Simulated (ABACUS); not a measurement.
Crystal: CuPd (Skaergaardite).

```
Pd Cu
1.0
     2.98800    0.00000    0.00000
     0.00000    2.98800    0.00000
     0.00000    0.00000    2.98800
Pd Cu
1 1
Cartesian
  1.4940 1.4940 1.4940
  0.0000 0.0000 0.0000
```

```yaml
Program: ABACUS 3.10.1
Task: single point
Functional: PBE
Potentials_or_basis: PseudoDojo NC SR 0.4.1 PBE standard
Cutoff: 1252 eV
Density_cutoff: 5007 eV
Basis: plane waves
k_mesh: 9 × 9 × 9
Occupations: fermi-dirac, width 0.05 eV
Spin: no spin polarisation
```

On this cell: largest force zero by symmetry; band gap on the k mesh none (metal or under the smearing width).

The same run follows on a disturbed copy (atoms moved at random, drawn with an rms of 0.05 Å):

```
Pd Cu
1.0
     2.98800    0.00000    0.00000
     0.00000    2.98800    0.00000
     0.00000    0.00000    2.98800
Pd Cu
1 1
Cartesian
  1.4926 1.4621 1.5148
  -0.0417 -0.0369 -0.0162
```

Task: What changes?

Result: The energy (extrapolated to zero smearing) moves by +5.1 meV/atom; largest force 0.375 eV/Å; band gap on the k mesh none (metal or under the smearing width).

Forces in eV/Å, atoms in the order of the input:
```
Pd  -0.275 -0.035 -0.253
Cu   0.275  0.035  0.253
```

Cost: of two timed runs behind this (PBE single point; inputs of 2 atoms), the shorter took 6.7 s of wall time and the longer 61 s, on 4 MPI ranks of Intel Xeon Platinum 8559C (Emerald Rapids). Launch command: `OMP_NUM_THREADS=1 mpirun -np 4 abacus > log`. The hosts were shared with other jobs.
